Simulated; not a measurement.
# FeN (database structure): how the settings move a single-point run

How sensitive is a single-point run of FeN (database structure) to its settings? A reference run comes first, then four runs with altered input.

Program: an electronic-structure code. Level of theory: reference: DFT PBE, plane waves, PAW, scalar-relativistic, no spin polarisation. These are calculated values, not measurements.

## (1) The system as given

Symmetry: P6_3/mmc, No. 194, hexagonal system. Conventional cell: a = 2.777 Å, b = 2.777 Å, c = 4.460 Å, α = 90.00°, β = 90.00°, γ = 120.00°. N (site symmetry -6m2) has 6 Fe at 1.95 Å as nearest neighbours. Fe (site symmetry -3m) is surrounded by 6 N at 1.95 Å and 2 Fe at 2.23 Å.

Coordinates:

```cif
data_structure
_symmetry_space_group_name_H-M 'P 1'
_symmetry_Int_Tables_number 1
_cell_length_a 2.7769
_cell_length_b 2.7769
_cell_length_c 4.4600
_cell_angle_alpha 90.000
_cell_angle_beta 90.000
_cell_angle_gamma 60.000
_cell_volume 29.78
loop_
_atom_site_label
_atom_site_type_symbol
_atom_site_fract_x
_atom_site_fract_y
_atom_site_fract_z
_atom_site_occupancy
N1 N 0.33330 0.33340 0.25000 1
N2 N 0.66660 0.66670 0.75000 1
Fe1 Fe 0.00000 0.00000 0.00000 1
Fe2 Fe 0.00000 0.00000 0.50000 1
```

## (2) Baseline

The input, input.yaml:

```yaml
crystal:
  lattice:
    - [1.388457, 2.404876, 0.0]
    - [-1.388457, 2.404876, 0.0]
    - [0.0, 0.0, 4.459984]
  atoms:
    - { symbol: "N", position: [0.3333, 0.3334, 0.25] }
    - { symbol: "N", position: [0.6666, 0.6667, 0.75] }
    - { symbol: Fe, position: [0.0, 0.0, 0.0] }
    - { symbol: Fe, position: [0.0, 0.0, 0.5] }
  symmetry: { tolerance: 0.0003 }
kpoints:
  mp_grid: { grid: [7, 7, 4], shift: [0, 0, 0] }
magnetization:
  spin_polarized: false
scf:
  occupations: { method: fermi_dirac }
hamiltonian:
  pseudopotentials: { kind: paw }
  xc: pbe
basis:
  ecutwfc: 420
output:
  forces: true
  stress: true
  eigenvalues: true
```

Command:

```console
> dft run input.yaml --threads 1 --pin off --max-ram 2560MiB --backend cpu --events-out ev --progress --plain --runs-dir out
```

## (3) Changing settings: symmetry.detect false, tolerance left out

input.yaml: that of step 2 with these lines changed.

```diff
@@ -10,3 +10,3 @@
     - { symbol: Fe, position: [0.0, 0.0, 0.5] }
-  symmetry: { tolerance: 0.0003 }
+  symmetry: { detect: false }
 kpoints:
```

## (4) Changed: mp_grid.grid [9, 9, 5], accuracy medium

input.yaml: that of step 2 with these lines changed.

```diff
@@ -12,3 +12,3 @@
 kpoints:
-  mp_grid: { grid: [7, 7, 4], shift: [0, 0, 0] }
+  mp_grid: { grid: [9, 9, 5], shift: [0, 0, 0] }
 magnetization:
@@ -26 +26,2 @@
   eigenvalues: true
+accuracy: medium
```

## (5) Changing settings: occupations.method tetrahedron, hubbard.sites [{species: Fe, l: d, u_eff: 6.0}], hubbard.double_counting fll

input.yaml: that of step 2 with these lines changed.

```diff
@@ -16,3 +16,3 @@
 scf:
-  occupations: { method: fermi_dirac }
+  occupations: { method: tetrahedron }
 hamiltonian:
@@ -20,2 +20,3 @@
   xc: pbe
+  hubbard: { sites: [{ species: Fe, l: d, u_eff: 6.0 }], double_counting: fll }
 basis:
```

## (6) Changed: dr2_threshold 1.0e-06

input.yaml: that of step 2 with these lines changed.

```diff
@@ -17,2 +17,3 @@
   occupations: { method: fermi_dirac }
+  convergence: { dr2_threshold: 1.0e-06 }
 hamiltonian:
@@ -26 +27,5 @@
   eigenvalues: true
+  write_density: true
+  write_potential: true
+  elf: true
+  volumetric_format: npy
```

Q: Predict the outcome of this session. Wanted: for each run, ending; energy change; pressure; gap; force.

**Answer**, as computed:

```
                                                                                                            run     ending                                              energy change  pressure (GPa)  gap (eV)  force (eV/Å)  cycles   time
                                                                                                      reference  converged                                                          0            28.1      0.00          0.00       7  1.4 s
                                                                   1: symmetry.detect false, tolerance left out  converged                                               0.0 meV/atom            28.1      0.00          0.00       7  8.7 s
                                                                     2: mp_grid.grid [9, 9, 5], accuracy medium  converged                                              +2.5 meV/atom            28.1      0.00          0.00       7  1.9 s
3: occupations.method tetrahedron, hubbard.sites [{species: Fe, l: d, u_eff: 6.0}], hubbard.double_counting fll  converged  +2.48 eV/atom (σ→0) (U changed: no physical gain or loss)            38.9      0.00          0.00      11    3 s
                                                                                       4: dr2_threshold 1.0e-06  converged                                               0.0 meV/atom            28.1      0.00          0.00       6  1.8 s
```

Times don't compare one to one where runs were asked for different outputs or read a saved state (see the inputs); cycles may leave out searches for a lower state.

Residual by cycle in the longest SCF loop of each run; runs are numbered as in the table. The quantity is the density residual dr2, in eV.

```
cycle  reference   run 1   run 2    run 3   run 4
    1     0.0421  0.0422   0.036     5.77  0.0421
    2     0.0133  0.0132  0.0114     5.08  0.0133
    3     1.2e-4  1.2e-4  1.8e-4    0.327  1.2e-4
    4     2.2e-5  2.2e-5  3.0e-5    0.171  2.2e-5
    5     1.0e-6  1.0e-6  1.3e-6   0.0125  1.0e-6
    6     1.1e-7  1.1e-7  1.7e-7  0.00309  1.1e-7
    7     1.9e-8  1.9e-8  1.7e-8   3.9e-4       -
    8          -       -       -   4.2e-5       -
    9          -       -       -   8.6e-6       -
   10          -       -       -   4.0e-6       -
   11          -       -       -   1.6e-8       -
```

**Reading.** Of the converged runs whose energies compare with the reference's, «mp_grid.grid [9, 9, 5], accuracy medium» moves the energy most (+2.5 meV/atom). A changed U is a change of model: its shifts are not errors of convergence. The structure is not at rest: the sound run finds 28 GPa, so these are no properties of the relaxed crystal. The reference has no spin polarisation; with Fe present, a magnetic state may lie lower.

The reference has limits of its own: its mesh is coarse for a cell with so small a gap or none.

Time and hardware: 5 timed runs behind this (inputs of 4 atoms) took 1.4 to 8.7 s of wall time each (median 1.9 s), on one thread of Arm Neoverse V1. The hosts were shared, and the program was a development build.
